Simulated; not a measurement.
# CrSiTe3 (R-3): magnetic orders compared

Aim: at the geometry relaxed with parallel moments, start CrSiTe3 (R-3) in several magnetic orders and compare their energies.

Method: DFT PBE, scalar-relativistic, plane waves, PAW.

The runs add the D3(BJ) dispersion term to the functional named.

### Step 1. The structure to begin with

It takes space group R-3 (No. 148, trigonal). The conventional cell has a = 6.750 Å, b = 6.750 Å, c = 19.924 Å, α = 90.00°, β = 90.00°, γ = 120.00°. Around Cr (site symmetry 3) lie 6 Te at 2.75 Å. Si (site symmetry 3) has 1 Si at 2.27 Å and 3 Te at 2.53 Å as nearest neighbours. Te (site symmetry 1) is surrounded by 1 Si at 2.53 Å and 2 Cr at 2.75 Å.

Structure file:

```
CELL_PARAMETERS angstrom
3.37501 1.94857 6.64124
-3.37501 1.94857 6.64124
0.00000 -3.89713 6.64124
ATOMIC_POSITIONS crystal
Cr 0.66534 0.66534 0.66534
Cr 0.33466 0.33466 0.33466
Si 0.05707 0.05707 0.05707
Si 0.94293 0.94293 0.94293
Te 0.72298 0.08188 0.45217
Te 0.45217 0.72298 0.08188
Te 0.08188 0.45217 0.72298
Te 0.91812 0.54783 0.27702
Te 0.54783 0.27702 0.91812
Te 0.27702 0.91812 0.54783
```

An earlier run at PBE left this cell at 26.205 Å³/atom and -0.01 GPa (6×6×6 mesh).

### Step 2. Antiferromagnetic, in the cell as typed

Input file input.yaml:

```yaml
crystal:
  lattice:
    - [3.375013943, 1.9485652085, 6.6412437143]
    - [-3.375013943, 1.9485652085, 6.6412437143]
    - [0.0, -3.897130417, 6.6412437143]
  atoms:
    - { symbol: Cr, position: [0.6653399307, 0.6653399307, 0.6653399307], spin: 4.0 }
    - { symbol: Cr, position: [0.3346600693, 0.3346600693, 0.3346600693], spin: -4.0 }
    - { symbol: Si, position: [0.0570707777, 0.0570707777, 0.0570707777] }
    - { symbol: Si, position: [0.9429292223, 0.9429292223, 0.9429292223] }
    - { symbol: Te, position: [0.7229792331, 0.0818810901, 0.4521680369] }
    - { symbol: Te, position: [0.4521680369, 0.7229792331, 0.0818810901] }
    - { symbol: Te, position: [0.0818810901, 0.4521680369, 0.7229792331] }
    - { symbol: Te, position: [0.9181189099, 0.5478319631, 0.2770207669] }
    - { symbol: Te, position: [0.5478319631, 0.2770207669, 0.9181189099] }
    - { symbol: Te, position: [0.2770207669, 0.9181189099, 0.5478319631] }
basis:
  ecutwfc: 420
  ecutrho_ratio: 4
kpoints:
  mp_grid: { grid: [6, 6, 6] }
hamiltonian:
  xc: pbe
  dispersion: d3bj
scf:
  occupations: { method: gaussian, width: 0.05 }
  lower_state_search: "off"
output:
  forces: true
  stress: true
  eigenvalues: true
  populations: true
magnetization:
  spin_polarized: true
```

Started as:

```sh
$ dft run input.yaml --threads 4 --pin off --max-ram 10240MiB --backend cpu --events-out ev --progress --plain --runs-dir out
```

The log of the run:

```text
Warning: RAYON_NUM_THREADS=4 ignored (pool sized by the plan → 4); use --threads N
Engine: dft, aarch64-unknown-linux-gnu
Pseudopotentials: kind: paw
Pseudopotential: Cr, paw, valence charge 14, recommended cutoff 420 eV (normal), Cr.paw
Pseudopotential: Si, paw, valence charge 4, recommended cutoff 420 eV (normal), Si.paw
Pseudopotential: Te, paw, valence charge 16, recommended cutoff 420 eV (normal), Te.paw
Functional definition: PBE
  parameter kappa = 0.804
  parameter beta = 0.06672455060314922
  exchange = pbe_x(kappa = kappa, mu = beta*pi^2/3)
  correlation = pbe_c(beta = beta)
Crystal: 10 atoms, lattice volume = 262.054 Å³
Basis set: ecut = 420 eV, 5123 PW (Γ), exchange–correlation on 108×108×108 points (8 copies of the dense FFT grid, shifted against one another)
Bands: 84, of which v1, the nominal top of the filled ones, is band 66 counted from 1 (65 counted from 0)
Symmetry: 3 space group operations
Space group: R3 (ITA 146), of the structure as read, at distance tolerance 6.4e-5 Å
Magnetic group: BNS 148.19 (UNI 1249), of the structure as read, at distance tolerance 6.4e-5 Å
k-points: 40 of 216 (time reversal used)
Non-local potential: Cr, projectors of the file, l = 0: 3, l = 1: 2, l = 2: 3, l = 3: 1
Non-local potential: Si, projectors of the file, l = 0: 2, l = 1: 2, l = 2: 2
Non-local potential: Te, projectors of the file, l = 0: 2, l = 1: 2, l = 2: 2, l = 3: 2
PAW form: soft (Blöchl's): semilocal exchange-correlation on the pseudo side does not see the compensation charge
PAW one-centre angular grid: Cr, 590 points (default); XC on 64 Gauss nodes
PAW one-centre angular grid: Si, 110 points (default); XC on 64 Gauss nodes
PAW one-centre angular grid: Te, 590 points (default); XC on 64 Gauss nodes
Initial density: superposition of atomic densities (chi_scale 0.1, normalization cell)
Starting moments: Σ|m| = 8 μB on 2 of 10 sites
Starting magnetic order: antiferromagnet; an inversion exchanges its spin sublattices: spin-degenerate at every k-point
Initial wavefunctions: pseudopotential atomic-orbital guess
Functional: x = pbe(κ = 0.804, μ = 0.2195149727645171), c = pbe(β = 0.06672455060314922)
SCF iter   1: F=—  HF=-49915.199634 eV  |F-HF|=—  |Δ(HF+E_count)|=         —  Δρ=4.90e-2 (↑4.90e-2 ↓4.90e-2)  dr2=2.25e1  dr2_m=1.81e0  M=0.000 μB ∫|m|=6.372 μB  β_m=0.30  ethr=3.10e-3  ⟨swp⟩=6.7  Hψ=26797  notcnv=0  defer=88
preconditioner: auto → Resta (q_TF=auto, 2.434 Å⁻¹)  ε∞=5.3  [insulator: Δε(μ)=0.796 eV  Ē_g=8.258 eV  σ=0.050 eV  W_gap=1.00  n_scr=58 (ndim 8)  ℏωp=17.2 eV  f_vac=0.002  D(μ)=0.00/eV (n_scr^D=0)  ε∞_Penn≈5.3]
spin=Collinear: Resta preconditioning applied to the charge; magnetization (m = ρ↑ − ρ↓) channel mixes plain (no charge-response kernel on spin).
SCF iter   2: F=—  HF=-49913.205829 eV  |F-HF|=—  |Δ(HF+E_count)|=    1.99e0  Δρ=1.93e-2 (↑1.93e-2 ↓1.93e-2)  dr2=4.76e0  dr2_m=1.23e-1  M=0.000 μB ∫|m|=7.722 μB  β_m=0.30  ethr=3.10e-3  ⟨swp⟩=3.1  Hψ=13864  notcnv=0  defer=1036
SCF iter   3: F=—  HF=-49912.854087 eV  |F-HF|=—  |Δ(HF+E_count)|=   3.52e-1  Δρ=1.33e-2 (↑1.33e-2 ↓1.33e-2)  dr2=9.15e-1  dr2_m=2.27e-1  M=0.000 μB ∫|m|=7.412 μB  β_m=0.30  ethr=3.10e-3  ⟨swp⟩=3.0  Hψ=8850  notcnv=0  defer=918
Mixer restart at iter 3: flushing history
spin-set hold released at iteration 3 (the charge has settled, or the pull on large starting moments outlasts its swing): the magnetisation degrees of freedom join the quasi-Newton model from the next iteration; the mixer history was flushed
SCF iter   4: F=—  HF=-49912.854512 eV  |F-HF|=—  |Δ(HF+E_count)|=   4.25e-4  Δρ=9.45e-3 (↑9.45e-3 ↓9.45e-3)  dr2=4.88e-1  dr2_m=1.11e-1  M=0.000 μB ∫|m|=7.398 μB  β_m=0.63  ethr=6.93e-4  ⟨swp⟩=2.5  Hψ=6556  notcnv=0  defer=918
SCF iter   5: F=—  HF=-49913.003315 eV  |F-HF|=—  |Δ(HF+E_count)|=   1.49e-1  Δρ=1.07e-2 (↑1.07e-2 ↓1.07e-2)  dr2=1.06e0  dr2_m=9.23e-2  M=0.000 μB ∫|m|=7.028 μB  β_m=0.46  ethr=3.70e-4  ⟨swp⟩=3.2  Hψ=11982  notcnv=0  defer=918
SCF iter   6: F=—  HF=-49912.901947 eV  |F-HF|=—  |Δ(HF+E_count)|=   1.01e-1  Δρ=1.46e-3 (↑1.46e-3 ↓1.46e-3)  dr2=2.21e-2  dr2_m=1.93e-3  M=0.000 μB ∫|m|=7.121 μB  β_m=0.72  ethr=3.70e-4  ⟨swp⟩=3.4  Hψ=11624  notcnv=0  defer=888
SCF iter   7: F=—  HF=-49912.905564 eV  |F-HF|=—  |Δ(HF+E_count)|=   3.62e-3  Δρ=1.04e-3 (↑1.04e-3 ↓1.04e-3)  dr2=1.00e-2  dr2_m=7.30e-4  M=0.000 μB ∫|m|=7.009 μB  β_m=0.79  ethr=1.67e-5  ⟨swp⟩=2.0  Hψ=8046  notcnv=0  defer=888
SCF iter   8: F=—  HF=-49912.905174 eV  |F-HF|=—  |Δ(HF+E_count)|=   3.90e-4  Δρ=3.88e-4 (↑3.88e-4 ↓3.86e-4)  dr2=1.41e-3  dr2_m=1.11e-4  M=0.000 μB ∫|m|=7.005 μB  β_m=0.90  ethr=7.57e-6  ⟨swp⟩=2.0  Hψ=6653  notcnv=0  defer=888
SCF iter   9: F=—  HF=-49912.905190 eV  |F-HF|=—  |Δ(HF+E_count)|=   1.56e-5  Δρ=9.13e-5 (↑8.38e-5 ↓9.13e-5)  dr2=5.02e-5  dr2_m=7.25e-6  M=0.000 μB ∫|m|=7.000 μB  β_m=0.82  ethr=1.07e-6  ⟨swp⟩=2.0  Hψ=6671  notcnv=0  defer=888
SCF iter  10: F=—  HF=-49912.905110 eV  |F-HF|=—  |Δ(HF+E_count)|=   7.94e-5  Δρ=1.97e-5 (↑1.60e-5 ↓1.97e-5)  dr2=4.30e-6  dr2_m=6.58e-8  M=0.000 μB ∫|m|=6.998 μB  β_m=0.84  ethr=3.80e-8  ⟨swp⟩=2.0  Hψ=11720  notcnv=0  defer=888
SCF iter  11: F=—  HF=-49912.905112 eV  |F-HF|=—  |Δ(HF+E_count)|=   1.40e-6  Δρ=3.26e-5 (↑3.26e-5 ↓2.46e-5)  dr2=1.11e-5  dr2_m=2.20e-7  M=0.000 μB ∫|m|=6.998 μB  β_m=0.84  ethr=3.26e-9  ⟨swp⟩=2.0  Hψ=10991  notcnv=0  defer=888
SCF iter  12: F=—  HF=-49912.905111 eV  |F-HF|=—  |Δ(HF+E_count)|=   7.56e-7  Δρ=4.68e-6 (↑3.00e-6 ↓4.68e-6)  dr2=2.11e-7  dr2_m=2.58e-9  M=0.000 μB ∫|m|=6.997 μB  β_m=0.92  ethr=3.26e-9  ⟨swp⟩=2.0  Hψ=10812  notcnv=0  defer=888
SCF iter  13: F=-49912.905111 eV  HF=-49912.905111 eV  |F-HF|=3.31e-9  |Δ(HF+E_count)|=   2.17e-8  Δρ=5.59e-7 (↑5.59e-7 ↓5.16e-7)  dr2=5.49e-9  dr2_m=5.50e-11  M=0.000 μB ∫|m|=6.998 μB  ethr=7.58e-11  ⟨swp⟩=12.6  Hψ=32999  notcnv=0
SCF 1 converged in 13 iterations: F = -49912.905111 eV  dr2 = 5.49e-9
SCF converged after 13 iterations
Magnetization: 0.0000 μB (66.0000 up, 66.0000 down)
Absolute magnetization: 7.0142 μB (∫|ρ↑−ρ↓|, with the PAW one-centre terms)
Spin contamination: 3.1683 ħ² per cell (⟨S²⟩ above its minimum at these occupations)
Per-site moments (μB) at R_I (Å): [(2.8697517293655572, 1.132948999103808), (-2.8697489433668006, 1.1329489991038075), (-0.0010271644104060968, 0.9380768355840859), (0.001027055458204677, 0.9380768355840859), (-0.0009242872416737682, 1.0420780371831722), (-0.0009242872416740281, 1.0420780371831722), (-0.0009242872416734893, 1.042078037183172), (0.0009241306193676673, 1.0420780371831717), (0.0009241306193677843, 1.0420780371831722), (0.0009241306193679038, 1.042078037183172)]
Free energy (F): -49912.905111 eV
Harris-Foulkes:  -49912.905111 eV  (|F-HF|=3.31e-9)
Internal energy: -49912.905111 eV  (E = F + TS)
E sigma→0 (E₀):  -49912.905111 eV
Fermi energy:    9.751066 eV
--- Per-component energies (eV) ---
  E_band       = -2018.241370
  E_kinetic    = 1850.021103
  E_local      = -12168.621379  (includes V_loc(G=0)·N_el)
  E_nonlocal   = -1642.634476
  E_hartree    = 6894.994740
  E_xc         = -1134.306048
  E_vxc        = -1072.979508  (∫ρ·V_xc dr)
  E_paw        = -31397.064145  (= ΣΔE_a)
  E_vpaw       = -2774.016763  (= ΣTr[D̂ρ^β])
  E_aug_tail   = -0.000384  (compensation charges beyond the density's cutoff)
  E_ewald      = -12310.755419
  E_disp       = -4.539104  (pairwise vdW)
  E_smearing   = -0.000000  (= −TS)
  E_closure    = 0.000000  (closes the sum)
  Σ components = -49912.905111   (vs F -49912.905111, Δ=0.00e0)
--- Forces (eV/Å), atoms counted from 1 ---
  atom   1  Cr     0.00000000     0.00000000     0.02481155
  atom   2  Cr     0.00000000     0.00000000    -0.02481197
  atom   3  Si     0.00000000    -0.00000000    -0.01647061
  atom   4  Si     0.00000000     0.00000000     0.01647021
  atom   5  Te     0.02061062     0.02963719     0.10142866
  atom   6  Te    -0.03597187     0.00303072     0.10142866
  atom   7  Te     0.01536125    -0.03266791     0.10142866
  atom   8  Te    -0.01536864     0.03266343    -0.10142849
  atom   9  Te     0.03597168    -0.00302208    -0.10142849
  atom  10  Te    -0.02060303    -0.02964135    -0.10142849
  max |Σ_I F_I| component: 3.35e-7 eV/Å
--- Stress (GPa, compression-positive) ---
       -0.543744      -0.000000      -0.000000
        0.000000      -0.543744       0.000000
       -0.000000       0.000000       0.675796
  P = ⅓ Tr σ = -0.1372 GPa (-1.372 kbar)
--- Band table (eV; the first three rows and the last of 80) ---
  k-point 0 ↑: bands = ["-63.3210", "-60.3642", "-34.7011", "-34.7011", "-34.6543", "-31.7814", "-31.7683", "-31.7683", "-27.3007", "-27.3007", "-27.3002", "-27.3002", "-27.2986", "-27.2979", "-27.2688", "-27.2688", "-27.2676", "-27.2676", "-27.2674", "-27.2657", "-27.2421", "-27.2421", "-27.2415", "-27.2406", "-27.2406", "-27.2405", "-27.1548", "-27.1527", "-27.1527", "-27.1524", "-27.1512", "-27.1512", "-27.1507", "-27.1480", "-27.1455", "-27.1455", "-27.1442", "-27.1442", "-3.5804", "-2.2184", "-1.3438", "-1.3438", "-1.3140", "-1.3140", "0.8899", "3.0249", "4.1170", "4.4881", "4.4881", "4.9345", "4.9345", "4.9507", "5.8007", "7.0862", "7.0862", "7.3800", "7.6168", "7.6168", "7.9771", "7.9771", "8.2566", "8.2566", "8.3557", "9.2690", "9.2690", "9.4597", "10.5575", "10.5575", "10.8438", "11.1431", "11.1431", "11.5754", "11.8196", "11.8196", "11.8920", "12.6516", "12.6516", "12.7441", "13.7606", "13.7606", "14.7226", "14.7226", "14.8256", "15.2155"]
  k-point 1 ↑: bands = ["-63.3210", "-60.3642", "-34.7011", "-34.7011", "-34.6543", "-31.7814", "-31.7683", "-31.7683", "-27.3010", "-27.3006", "-27.3004", "-27.3000", "-27.2985", "-27.2979", "-27.2687", "-27.2687", "-27.2676", "-27.2675", "-27.2673", "-27.2658", "-27.2421", "-27.2420", "-27.2416", "-27.2407", "-27.2406", "-27.2403", "-27.1547", "-27.1527", "-27.1526", "-27.1523", "-27.1514", "-27.1512", "-27.1504", "-27.1478", "-27.1458", "-27.1455", "-27.1444", "-27.1443", "-3.4796", "-2.1668", "-1.5713", "-1.4270", "-1.3712", "-1.3213", "1.0106", "2.9742", "4.1810", "4.4497", "4.5292", "4.8947", "5.2729", "5.6451", "6.0703", "6.7928", "7.0526", "7.2097", "7.5006", "7.6749", "7.8497", "7.8738", "8.1197", "8.2111", "8.3741", "8.6254", "9.0224", "9.3729", "10.5019", "10.6068", "10.9647", "11.0370", "11.1183", "11.5065", "11.7658", "12.1210", "12.2225", "12.6186", "12.6428", "12.8756", "13.6701", "13.9518", "14.4462", "14.6119", "14.7990", "15.2966"]
  k-point 2 ↑: bands = ["-63.3210", "-60.3642", "-34.7011", "-34.7011", "-34.6543", "-31.7814", "-31.7683", "-31.7683", "-27.3015", "-27.3011", "-27.3002", "-27.2996", "-27.2985", "-27.2979", "-27.2686", "-27.2684", "-27.2677", "-27.2674", "-27.2671", "-27.2661", "-27.2422", "-27.2421", "-27.2417", "-27.2407", "-27.2405", "-27.2401", "-27.1544", "-27.1527", "-27.1526", "-27.1522", "-27.1517", "-27.1512", "-27.1496", "-27.1473", "-27.1465", "-27.1456", "-27.1450", "-27.1444", "-3.1934", "-2.0904", "-2.0007", "-1.5473", "-1.4896", "-1.4285", "1.2361", "2.9110", "4.3545", "4.5400", "4.7743", "5.5681", "5.9533", "6.0845", "6.3467", "6.5645", "6.6999", "6.8917", "7.1832", "7.4457", "7.5659", "7.9103", "7.9762", "8.0775", "8.2254", "8.4285", "8.6398", "9.1746", "10.4090", "10.5536", "10.6915", "10.9611", "11.1370", "11.5623", "11.6923", "12.0789", "12.2203", "12.3907", "12.7791", "13.1364", "13.5559", "13.8153", "14.0595", "14.5068", "15.0505", "15.3813"]
  k-point 39 ↓: bands = ["-63.3210", "-60.3642", "-34.7011", "-34.7011", "-34.6543", "-31.7814", "-31.7684", "-31.7684", "-27.3008", "-27.3008", "-27.3000", "-27.3000", "-27.2989", "-27.2976", "-27.2688", "-27.2688", "-27.2676", "-27.2676", "-27.2675", "-27.2656", "-27.2428", "-27.2418", "-27.2418", "-27.2408", "-27.2408", "-27.2392", "-27.1561", "-27.1525", "-27.1525", "-27.1513", "-27.1513", "-27.1511", "-27.1500", "-27.1487", "-27.1459", "-27.1459", "-27.1440", "-27.1440", "-3.2696", "-2.7286", "-1.3505", "-1.3505", "-1.3194", "-1.3194", "0.9680", "3.1828", "4.6620", "4.6620", "4.7203", "5.0831", "5.0831", "5.2956", "6.1100", "6.6899", "6.9112", "6.9112", "7.2947", "7.2947", "7.3611", "7.9160", "7.9160", "8.2521", "8.2521", "8.6885", "9.2060", "9.2060", "10.3750", "10.3750", "10.8607", "11.0982", "11.0982", "11.7582", "11.8196", "11.8196", "12.1499", "12.6912", "12.6912", "12.7423", "14.0485", "14.0485", "14.9874", "15.3053", "15.3651", "15.3651"]
--- Löwdin populations: 10 sites ---
  site symbol       q [e]    m [muB]
     0     Cr     13.5548     3.1714
     1     Cr     13.5548    -3.1714
     2     Si      3.9413    -0.0005
     3     Si      3.9413     0.0005
     4     Te     16.0610    -0.0021
     5     Te     16.0610    -0.0021
     6     Te     16.0610    -0.0021
     7     Te     16.0610     0.0021
     8     Te     16.0610     0.0021
     9     Te     16.0610     0.0021
  spilling = 0.004863 (of n_electrons = 132.000000)
```

Wall time 87 s (4 threads of Arm Neoverse V1, shared host); peak memory 1.6 GiB.

Read off: volume 26.205 Å³/atom, pressure -0.14 GPa, mesh gap 0.59 eV, moments in the atoms' spheres Cr 2.87, -2.87 μB.

In this order, neighbours among magnetic atoms: 0 of 3 parallel, 6 of 7 parallel (shell by shell, nearest first).

### Step 3. No spin polarisation

input.yaml: that of step 2 with these lines changed.

```diff
@@ -6,4 +6,4 @@
   atoms:
-    - { symbol: Cr, position: [0.6653399307, 0.6653399307, 0.6653399307], spin: 4.0 }
-    - { symbol: Cr, position: [0.3346600693, 0.3346600693, 0.3346600693], spin: -4.0 }
+    - { symbol: Cr, position: [0.6653399307, 0.6653399307, 0.6653399307] }
+    - { symbol: Cr, position: [0.3346600693, 0.3346600693, 0.3346600693] }
     - { symbol: Si, position: [0.0570707777, 0.0570707777, 0.0570707777] }
@@ -26,3 +26,2 @@
   occupations: { method: gaussian, width: 0.05 }
-  lower_state_search: "off"
 output:
@@ -31,4 +30 @@
   eigenvalues: true
-  populations: true
-magnetization:
-  spin_polarized: true
```

Started as:

```sh
$ dft run input.yaml --threads 4 --pin off --max-ram 10240MiB --backend cpu --events-out ev --progress --plain --runs-dir out
```

The log of the run, cut to the lines that bear on the results:

```text
Warning: RAYON_NUM_THREADS=4 ignored (pool sized by the plan → 4); use --threads N
[...]
[... 5 set-up lines as earlier in the session ...]
[...]
Crystal: 10 atoms, lattice volume = 262.054 Å³
Basis set: ecut = 420 eV, 5123 PW (Γ), exchange–correlation on 108×108×108 points (8 copies of the dense FFT grid, shifted against one another)
Bands: 80, of which v1, the nominal top of the filled ones, is band 66 counted from 1 (65 counted from 0)
Symmetry: 6 space group operations
Space group: R-3 (ITA 148), of the structure as read, at distance tolerance 6.4e-5 Å
k-points: 40 of 216
[...]
SCF converged after 8 iterations
Free energy (F): -49910.292850 eV
[...]
E sigma→0 (E₀):  -49910.283495 eV
Entropy (-TS):   -0.018711 eV (-1.871 meV/atom)
Fermi energy:    9.486064 eV
[...]
--- Forces (eV/Å), atoms counted from 1 ---
  atom   1  Cr    -0.00000000    -0.00000000    -0.03758994
  atom   2  Cr     0.00000000     0.00000000     0.03758994
  atom   3  Si     0.00000000     0.00000000     0.21613021
  atom   4  Si     0.00000000    -0.00000000    -0.21613021
  atom   5  Te    -0.04627336     0.04293689    -0.27273581
  atom   6  Te    -0.01404775    -0.06154235    -0.27273581
  atom   7  Te     0.06032111     0.01860546    -0.27273581
  atom   8  Te    -0.06032111    -0.01860546     0.27273581
[...]
--- Stress (GPa, compression-positive) ---
       -3.515213      -0.000000       0.000000
        0.000000      -3.515213      -0.000000
        0.000000      -0.000000      -2.659322
  P = ⅓ Tr σ = -3.2299 GPa (-32.299 kbar)
--- Band table (eV; the first three rows and the last of 40) ---
[...]
```

Wall time 16 s (4 threads of Arm Neoverse V1, shared host); peak memory 1.2 GiB.

This gives: volume 26.205 Å³/atom, pressure -3.23 GPa, metallic.

### Step 4. The orders side by side

```csv
order,above the lowest (meV/atom),largest moment (μB),pressure (GPa),gap on the mesh (eV),order kept
ferromagnetic,0.0,2.97,0.0,0.26,yes
"antiferromagnetic, in the cell as typed",5.6,2.87,-0.1,0.59,yes
no spin polarisation,267.8,0.00,-3.2,0.00,yes
```

The first row is the run of the earlier session that started with parallel moments (-4991.2961 eV/atom).

### Step 5. What came out

| quantity | value |
| --- | --- |
| orders tried | 3 |
| lowest | ferromagnetic |
| largest moment there | 2.97 μB |
| next above it | antiferromagnetic, in the cell as typed, 5.6 meV/atom |

Of the orders that kept their pattern, the lowest is: ferromagnetic. The next lies 5.6 meV/atom higher. Under stress at this geometry, and so lower once relaxed: no spin polarisation (-3.2 GPa). Only these orders were tried, at zero temperature; the one found in experiment may not be among them.
